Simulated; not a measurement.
Vacancy hop by nudged elastic band: InP

The command:

```bash
dft run input.yaml --threads 4 --pin off --max-ram 8192MiB --backend cpu --events-out ev --progress --plain --runs-dir out
```

Input:

```yaml
crystal:
  lattice:
    - [0.0, 5.793116, 5.793116]
    - [5.793116, 0.0, 5.793116]
    - [5.793116, 5.793116, 0.0]
  atoms:
    - { symbol: P, position: [0.12345388, 0.12417549, 0.12407688] }
    - { symbol: In, position: [0.00168015, 0.0042009, -0.00275815] }
    - { symbol: P, position: [0.12377649, 0.12929469, 0.62582875] }
    - { symbol: In, position: [0.00202163, -0.00143719, 0.49789575] }
    - { symbol: P, position: [0.126728, 0.62348103, 0.12313438] }
    - { symbol: In, position: [0.00341976, 0.49560236, 0.00167964] }
    - { symbol: P, position: [0.12498093, 0.62617702, 0.62363216] }
    - { symbol: In, position: [-0.00055094, 0.50085959, 0.50277755] }
    - { symbol: P, position: [0.62269076, 0.12721217, 0.12862908] }
    - { symbol: In, position: [0.49989879, -0.00102368, 0.00428828] }
    - { symbol: In, position: [0.5022663, -0.0046209, 0.50118915] }
    - { symbol: P, position: [0.62576118, 0.62678793, 0.12373997] }
    - { symbol: In, position: [0.49986269, 0.49864497, 0.00198023] }
    - { symbol: P, position: [0.62242852, 0.62585929, 0.62518213] }
    - { symbol: In, position: [0.49963392, 0.49815184, 0.49791919] }
kpoints:
  mp_grid: { grid: [2, 2, 2] }
magnetization:
  spin_polarized: false
scf:
  occupations: { method: fermi_dirac, width: 0.1 }
hamiltonian:
  pseudopotentials: { kind: paw }
  xc: pbe
basis:
  ecutwfc: 420
neb:
  images: 3
  relax_end_points: true
  climbing: true
  f_tol: 0.05
  max_iterations: 40
  order_check: false
  final_atoms:
    - { symbol: P, position: [0.12345388, 0.12417549, 0.12407688] }
    - { symbol: In, position: [0.00168015, 0.0042009, -0.00275815] }
    - { symbol: P, position: [0.12377649, 0.12929469, 0.62582875] }
    - { symbol: In, position: [0.00202163, -0.00143719, 0.49789575] }
    - { symbol: P, position: [0.126728, 0.62348103, 0.12313438] }
    - { symbol: In, position: [0.00341976, 0.49560236, 0.00167964] }
    - { symbol: P, position: [0.12498093, 0.62617702, 0.62363216] }
    - { symbol: In, position: [-0.00055094, 0.50085959, 0.50277755] }
    - { symbol: P, position: [0.62269076, 0.12721217, 0.12862908] }
    - { symbol: In, position: [0.49989879, -0.00102368, 0.00428828] }
    - { symbol: In, position: [0.5022663, -0.0046209, 0.50118915] }
    - { symbol: P, position: [0.62710564, 1.12370015, -0.37434895] }
    - { symbol: In, position: [0.49986269, 0.49864497, 0.00198023] }
    - { symbol: P, position: [0.62242852, 0.62585929, 0.62518213] }
    - { symbol: In, position: [0.49963392, 0.49815184, 0.49791919] }
```

Origin of the cell: a database entry, scaled a little.

The cell is 2×2×2 cells of InP with one P taken out; atom 12 (P) hops into the empty site, 4.08 Å away before the end points are relaxed. All atoms were shaken by about 0.02 Å first.

Output (shortened):

```
SCF iter   1: F=—  HF=-50073.133417 eV  Δρ=1.31e-3  dr2=9.79e-3
SCF iter   2: F=—  HF=-50073.136588 eV  Δρ=8.46e-4  dr2=4.48e-3  defer=1
SCF iter   3: F=—  HF=-50073.137302 eV  Δρ=2.63e-4  dr2=5.10e-4  defer=1
[… 3 lines left out …]
SCF iter   7: F=—  HF=-50073.137378 eV  Δρ=5.12e-6  dr2=5.37e-7  defer=1
SCF iter   8: F=—  HF=-50073.137378 eV  Δρ=2.92e-6  dr2=1.20e-7  defer=1
SCF iter   9: F=-50073.137378 eV  HF=-50073.137378 eV  Δρ=1.35e-6  dr2=1.55e-8
NEB iter   1: max|band force component| = 1.682e2 eV/Å  barrier→ = 52.6258 eV  barrier← = 52.6258 eV  Δτ_max = 0.1979 Å  (57 SCF iters)
NEB iter   2: max|band force component| = 6.613e1 eV/Å  barrier→ = 18.8026 eV  barrier← = 18.8026 eV  Δτ_max = 0.1910 Å  (28 SCF iters)
NEB iter   3: max|band force component| = 3.369e1 eV/Å  barrier→ = 9.1389 eV  barrier← = 9.1389 eV  Δτ_max = 0.2000 Å  (27 SCF iters)
NEB iter   4: max|band force component| = 1.622e1 eV/Å  barrier→ = 4.3891 eV  barrier← = 4.3891 eV  Δτ_max = 0.2000 Å  (24 SCF iters)
NEB iter   5: max|band force component| = 7.837e0 eV/Å  barrier→ = 2.3381 eV  barrier← = 2.3381 eV  Δτ_max = 0.1958 Å  (25 SCF iters)
NEB iter   6: max|band force component| = 3.115e0 eV/Å  barrier→ = 1.4661 eV  barrier← = 1.4661 eV  Δτ_max = 0.1996 Å  (25 SCF iters)
NEB iter   7: max|band force component| = 9.687e-1 eV/Å  barrier→ = 1.0880 eV  barrier← = 1.0880 eV  Δτ_max = 0.1976 Å  (25 SCF iters)
NEB iter   8: max|band force component| = 5.170e-1 eV/Å  barrier→ = 1.0159 eV  barrier← = 1.0159 eV  CI = image 2  Δτ_max = 0.1964 Å  (23 SCF iters)
NEB iter   9: max|band force component| = 7.549e-1 eV/Å  barrier→ = 1.1255 eV  barrier← = 1.1255 eV  CI = image 2  Δτ_max = 0.1013 Å  (23 SCF iters)
NEB iter  10: max|band force component| = 4.797e-1 eV/Å  barrier→ = 1.1479 eV  barrier← = 1.1479 eV  CI = image 2  Δτ_max = 0.1017 Å  (23 SCF iters)
NEB iter  11: max|band force component| = 4.336e-1 eV/Å  barrier→ = 1.1667 eV  barrier← = 1.1667 eV  CI = image 2  Δτ_max = 0.1255 Å  (23 SCF iters)
NEB iter  12: max|band force component| = 1.202e-1 eV/Å  barrier→ = 1.1300 eV  barrier← = 1.1300 eV  CI = image 2  Δτ_max = 0.0733 Å  (23 SCF iters)
NEB iter  13: max|band force component| = 7.785e-2 eV/Å  barrier→ = 1.1176 eV  barrier← = 1.1176 eV  CI = image 2  Δτ_max = 0.1026 Å  (21 SCF iters)
NEB iter  14: max|band force component| = 7.058e-2 eV/Å  barrier→ = 1.1059 eV  barrier← = 1.1059 eV  CI = image 2  Δτ_max = 0.1666 Å  (20 SCF iters)
NEB iter  15: max|band force component| = 1.157e-1 eV/Å  barrier→ = 1.0859 eV  barrier← = 1.0859 eV  CI = image 2  Δτ_max = 0.0838 Å  (22 SCF iters)
NEB iter  16: max|band force component| = 1.042e-1 eV/Å  barrier→ = 1.0805 eV  barrier← = 1.0805 eV  CI = image 2  Δτ_max = 0.0849 Å  (22 SCF iters)
NEB iter  17: max|band force component| = 1.186e-1 eV/Å  barrier→ = 1.0825 eV  barrier← = 1.0825 eV  CI = image 2  Δτ_max = 0.0831 Å  (23 SCF iters)
NEB iter  18: max|band force component| = 1.111e-1 eV/Å  barrier→ = 1.0809 eV  barrier← = 1.0809 eV  CI = image 2  Δτ_max = 0.0833 Å  (22 SCF iters)
NEB iter  19: max|band force component| = 6.913e-2 eV/Å  barrier→ = 1.0798 eV  barrier← = 1.0798 eV  CI = image 2  Δτ_max = 0.0561 Å  (20 SCF iters)
NEB iter  20: max|band force component| = 2.959e-2 eV/Å  barrier→ = 1.0790 eV  barrier← = 1.0790 eV  CI = image 2  Δτ_max = 0.0000 Å  (17 SCF iters)
--- NEB band (5 images, 20 band iterations, 493 SCF iterations, 82 more in tests of the images' electronic states and relaxations of end points) ---
  forward barrier  = 1.079009 eV
  backward barrier = 1.079012 eV
  lagrangian_above_aufbau_ev (what the smearing adds, to first order; not taken off the barriers): saddle image -0.086998 eV, end points -0.075631 and -0.075614 eV
  climbing image's point = of an order that was not read
  energies are F+E_penalty+E_count in eV, relative to image 0
  image     s (Å)  Δ vs image 0  max|band force component| (eV/Å)
      0    0.0000      0.000000                                 —
      1    1.4233      0.579577                          2.959e-2
  *   2    2.8467      1.079009                          2.419e-2
      3    4.2850      0.562034                          9.728e-3
      4    5.7233     -0.000003                                 —
```

The converged band:

```
image  path over all atoms (Å)  ΔF (eV)   P x     y  z (Å)
    0                     0.00    0.000  4.41  4.35   7.24
    1                     1.42    0.580  4.14  3.82   7.78
    2                     2.85    1.079  3.85  2.90   8.69
    3                     4.28    0.562  4.13  1.98   9.60
    4                     5.72    0.000  4.41  1.45  10.14
```

Relaxed start, forces in eV/Å:

```xyz
15
Lattice="0.000 5.793 5.793 5.793 0.000 5.793 5.793 5.793 0.000" Properties=species:S:1:pos:R:3:forces:R:3 pbc="T T T" image=0
P     1.450    1.513    1.449    0.000    0.000    0.000
In    0.029   -0.025    0.029    0.001   -0.001    0.001
P     4.284    4.347    1.449    0.000    0.000    0.000
In    3.091    2.706   -0.193   -0.002    0.002    0.002
P     4.346    1.451    4.345   -0.001    0.000    0.000
In    2.870   -0.026    2.870   -0.001   -0.001   -0.001
P     7.242    4.348    4.408    0.000    0.000    0.000
In    5.823    2.927    2.869    0.001    0.001   -0.001
P     1.449    4.348    4.284    0.000    0.000    0.000
In   -0.191    2.707    3.089    0.001    0.002   -0.002
In    3.090    5.989    3.090   -0.002   -0.002   -0.002
P     4.408    4.348    7.242    0.000    0.000    0.000
In    2.870    2.927    5.822   -0.001    0.001    0.001
P     7.242    7.182    7.242    0.000    0.000    0.000
In    5.599    5.991    5.599    0.002   -0.003    0.002
```

Highest image (2), forces in eV/Å:

```xyz
15
Lattice="0.000 5.793 5.793 5.793 0.000 5.793 5.793 5.793 0.000" Properties=species:S:1:pos:R:3:forces:R:3 pbc="T T T" image=2
P     1.798    1.350    1.368   -0.001   -0.001    0.010
In    0.139    0.005   -0.001   -0.024   -0.004    0.004
P     4.379    4.400    1.394    0.005    0.008   -0.002
In    3.012    2.985   -0.241    0.009   -0.015   -0.009
P     4.374    1.398    4.401    0.001   -0.003   -0.001
In    2.985   -0.251    3.025   -0.001   -0.003    0.009
P     6.929    4.467    4.506   -0.004   -0.001    0.005
In    5.777    2.897    2.899    0.005    0.002   -0.001
P     1.798    4.451    4.425   -0.001   -0.003   -0.007
In    0.563    2.897    2.900    0.018    0.002   -0.002
In    2.987    6.048    2.765   -0.005    0.008    0.000
P     3.853    2.900    8.690   -0.017    0.003   -0.003
In    3.010    2.818    6.037    0.013    0.005    0.004
P     6.930    7.124    7.081   -0.004   -0.002   -0.001
In    5.065    5.802    5.788    0.006    0.005   -0.005
```

Relaxed end, forces in eV/Å:

```xyz
15
Lattice="0.000 5.793 5.793 5.793 0.000 5.793 5.793 5.793 0.000" Properties=species:S:1:pos:R:3:forces:R:3 pbc="T T T" image=4
P     1.449    1.453    1.510    0.000    0.000   -0.001
In    0.029    0.032   -0.028    0.000    0.001    0.000
P     4.346    4.349    1.448    0.000    0.000    0.000
In    2.870    2.872   -0.028    0.000    0.000    0.000
P     4.285    1.453    4.345    0.001    0.000    0.000
In    3.088   -0.187    2.705    0.001   -0.001   -0.001
P     7.242    4.411    4.345    0.000   -0.001    0.000
In    5.822    2.873    2.924    0.000    0.000    0.001
P     1.449    4.287    4.344    0.000    0.001    0.000
In   -0.193    3.094    2.703   -0.001    0.000    0.000
In    2.870    5.825    2.924    0.000    0.000    0.000
P     4.408    1.452   10.138   -0.001    0.000    0.000
In    3.090    3.093    5.985    0.001    0.001    0.001
P     7.242    7.245    7.179    0.000    0.000    0.001
In    5.600    5.603    5.987    0.000    0.000    0.000
```

Barrier of this path: 1.08 eV forwards, 1.08 eV backwards, after 20 band iterations.

Caveats: no moments, though an odd count or open d shells may carry them; the k mesh is coarse if the cell is a metal; a small cell with a neutral vacancy and no spin, whose shape can make like sites unlike; the cell is held at a rescaled volume, and strain moves barriers; the hop was drawn among near neighbours and need not be the easiest path; few images and a loose tolerance, and neither the top nor the ends were tested for their order.

Time: 6.5 min on 4 threads of Arm Neoverse V2, with other jobs on the host, peak memory 1.8 GiB, from the program's own first density.
